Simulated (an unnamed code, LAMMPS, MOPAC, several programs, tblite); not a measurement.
Energy against volume for CdS (started from an entry of an open crystallographic database), at fixed shape and fractional coordinates, computed by several methods (PBE and r2SCAN, where shown, with plane waves in the unnamed code); the cell shown is that of r2SCAN. With free coordinates or axes held, a curve is too stiff, and on another method's shape its minimum isn't the method's own volume. The symmetry is P6_3mc (No. 186, hexagonal); conventional cell a = 4.165 Å, c = 6.766 Å, 25.41 Å³ an atom. Cd has 4 S at 2.54–2.55 Å; S has 4 Cd at 2.54–2.55 Å. The values are computed, spin-unpolarised, and not measurements. Energies count from each curve's lowest point; fits are third-order Birch-Murnaghan.

```cif
data_structure
_symmetry_space_group_name_H-M 'P 1'
_symmetry_Int_Tables_number 1
_cell_length_a 4.1646
_cell_length_b 4.1646
_cell_length_c 6.7660
_cell_angle_alpha 90.000
_cell_angle_beta 90.000
_cell_angle_gamma 120.000
_cell_volume 101.63
loop_
_atom_site_label
_atom_site_type_symbol
_atom_site_fract_x
_atom_site_fract_y
_atom_site_fract_z
_atom_site_occupancy
Cd1 Cd 0.33333 0.66667 0.99903 1
Cd2 Cd 0.66667 0.33333 0.49903 1
S1 S 0.33333 0.66667 0.37597 1
S2 S 0.66667 0.33333 0.87597 1
```

Task: CdTeZnSeHgS0.sw (LAMMPS), on the shape of its own relaxed cell, gives
```tsv
V (Å³/atom)	E (meV/atom)
23.343	18.41
24.088	4.42
24.833	0.00
25.578	4.10
26.323	15.82
```
What equilibrium volume and bulk modulus follow?

Result: V₀ = 24.83 Å³ an atom and B₀ = 61 GPa.

light PBE (260 eV and a coarse mesh), on the shape of the cell shown:
```csv
V (Å³/atom),E (meV/atom)
23.374,59.43
24.391,11.09
25.407,0.00
26.423,10.33
27.439,3.50
28.456,27.48
```
The points scatter about the fit by more than 0.3 meV an atom, since at so low a cutoff the number of plane waves jumps with the volume, so no fit is quoted.

Task: GFN2-xTB (tblite), on the shape of the cell shown, as a cluster of 72 atoms at the zone centre, gives
```tsv
V (Å³/atom)	E (meV/atom)
22.358	129.70
23.883	58.40
25.407	18.47
26.931	1.66
28.456	0.00
```
This method gives a far smaller gap than DFT, or none.
What equilibrium volume and bulk modulus follow?

Result: V₀ = 27.84 Å³ an atom and B₀ = 24 GPa. The lowest point lies at an end of the range, so the fit is barely bracketed.

Task: PM7 (MOPAC), on the shape of the cell shown, as a cluster of 72 atoms at the zone centre, gives

| V (Å³/atom) | E (meV/atom) |
| --- | --- |
| 22.358 | 222.99 |
| 23.883 | 59.56 |
| 25.407 | 0.00 |
| 26.931 | 15.75 |
| 28.456 | 83.62 |

What equilibrium volume and bulk modulus follow?

Result: V₀ = 25.79 Å³ an atom and B₀ = 120 GPa.

Task: r2SCAN, on the shape of its own relaxed cell, gives

| V (Å³/atom) | E (meV/atom) |
| --- | --- |
| 23.883 | 19.11 |
| 24.645 | 4.48 |
| 25.407 | 0.00 |
| 26.169 | 4.15 |
| 26.931 | 15.62 |

What equilibrium volume and bulk modulus follow?

Result: V₀ = 25.40 Å³ an atom and B₀ = 60 GPa.

Spin-orbit coupling is left out.

Wall times, where recorded: PBE single point in the unnamed code (6 runs, 4 atoms), 0.76 to 1.2 s each on 2 threads; r2SCAN single point in the unnamed code (5 runs, 4 atoms), 6 to 7.1 s each on 2 threads. They ran on Arm Neoverse V2. The times give a sense of scale, and aren't a controlled comparison. The hosts were shared, and the unnamed code was a development build.
